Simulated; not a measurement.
# Ga₂AsP: the change of force along direction with displacement

All results are calculated. All atoms of one element of a crystal moved along a line, all else fixed, by plane-wave density functional theory with PAW datasets, free energies less that of the undisturbed cell, pressure positive in compression; scalar-relativistic.

The cell before atoms are moved (space group R3m, No. 160):
```
CELL_PARAMETERS angstrom
1.96510 1.13460 6.41730
-1.96510 1.13460 6.41730
0.00000 -2.26910 6.41730
ATOMIC_POSITIONS crystal
Ga 0.99760 0.99760 0.99760
Ga 0.50250 0.50250 0.50250
P 0.62500 0.62500 0.62500
As 0.12490 0.12490 0.12490
```

Settings of every row: functional PBE; dispersion none; spin none; wave cutoff 420 eV; k mesh 12x12x12; occupations gaussian; smearing width 0.05 eV; k shift 0x0x0; start as given; moved element Ga; direction 0, -0.94889, -0.31561 Cartesian unit vector.

Limits: reference crystal is not relaxed; the cell comes from a prototype or a list of computed structures and needn't be the stable phase.

| row | displacement (Å) | force along direction (eV/Å summed over the moved atoms) | energy change (eV a cell) | pressure (GPa) |
| --- | --- | --- | --- | --- |
| 1 | -0.1 | 1.6175 | 0.0859 | 2.939 |
| 2 | -0.05 | 0.8843 | 0.0227 | 2.739 |
| 3 | 0 | -0.002 | 0 | 2.665 |
| 4 | 0.025 | -0.5059 | 0.0063 | 2.685 |
| 5 | 0.075 | ? | ? | ? |
| 6 | 0.1 | -2.2805 | 0.1082 | 3.027 |

Question: what force along direction should row 5 give?

Worked fit of force along direction. Take t = displacement, in Å. The shown rows have t = -0.1, -0.05, 0, 0.025, 0.1. Least squares give force along direction = −0.00213 − 19.4734 × t − 32.985 × t² eV/Å summed over the moved atoms; a straight line predicts inner rows, each left out in turn, worse (root mean square 0.16 against 0.0054 eV/Å summed over the moved atoms). The rows lie off it by 0.0021, -0.0048, 0.0001, 0.0037, -0.0012 (root mean square 0.0029 eV/Å summed over the moved atoms). The withheld row has t = 0.075, so the fit gives −0.00213 − 19.4734 × (0.075) − 32.985 × (0.075)² = -1.6482 eV/Å summed over the moved atoms.

The calculation gave -1.6432 eV/Å summed over the moved atoms. The fit lies 0.0050 eV/Å summed over the moved atoms (0.13 % of the column's range) below it; its largest miss of a shown row is 0.0048 eV/Å summed over the moved atoms.

The other values of row 5: energy change 0.0593 eV a cell; pressure 2.861 GPa.
